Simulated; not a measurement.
Runs of the program on Li. The structure is cubic, space group Im-3m (No. 229). The conventional cell has a = 3.509 Å, b = 3.509 Å, c = 3.509 Å, α = 90.00°, β = 90.00°, γ = 90.00°. Li (site symmetry m-3m) has 8 Li at 3.04 Å as nearest neighbours.

| task | level | cell | k mesh | cutoff (eV) | smearing | phonon path | basis error allowed | mesh quality | gap on the mesh (eV) | pressure (GPa) | relaxed volume (Å³/atom) |
| --- | --- | --- | --- | --- | --- | --- | --- | --- | --- | --- | --- |
| relaxation of cell and atoms | BLYP+D3(BJ) | relaxed | 11 × 11 × 11 | - | fermi-dirac 0.05 eV | - | 0.001 eV/atom | not flagged | - | 0.0 | 15.73 |
| single point | PBE | as given | 11 × 11 × 11 | 67 | gaussian 0.011 eV | - | 0.001 eV/atom | not flagged | none | -0.8 | - |
| single point | PBE | as given | 11 × 11 × 11 | 67 | gaussian 0.019 eV | - | 0.001 eV/atom | not flagged | none | -0.8 | - |
| relaxation of cell and atoms | PBE+D4 | relaxed | 11 × 11 × 11 | - | fermi-dirac 0.05 eV | - | 0.001 eV/atom | not flagged | - | 0.0 | 20.02 |
| single point | PBE | as given | 11 × 11 × 11 | 67 | gaussian 0.012 eV | - | 0.001 eV/atom | not flagged | none | -0.8 | - |
| single point | PBE | as given | 4 × 4 × 4 | 52 | fermi-dirac 0.04 eV | - | 0.003 eV/atom | coarse | none | (a) | - |

Alike in all rows: potentials or basis all-electron LAPW, scalar-relativistic; no spin polarisation.

Question: Fill in the values left out.

Answer: (a) -0.2.

Caveats: some runs use coarse meshes; the volume moved by over 15 % (some runs); the volume moved by -27 % from the deposited cell, more than functionals usually miss (some runs); the k mesh is thin for a metal, which can move the energy by tens of meV per atom (some runs).

A gap of «none» marks a metal or a gap under the smearing width.

Wall-clock times: PBE single point (4 runs), 0.21 to 0.77 s each; BLYP+D3(BJ) cell relaxation, 2.6 s; PBE+D4 cell relaxation, 2.6 s. They ran on one thread of Arm Neoverse V1. Launch command: `dft run input.yaml --threads 1 --pin off --max-ram 3072MiB --backend cpu --events-out ev --progress --plain --runs-dir out`. Each time covers all that its run computed. The hosts were shared, so the times are rough. The program was a development build.
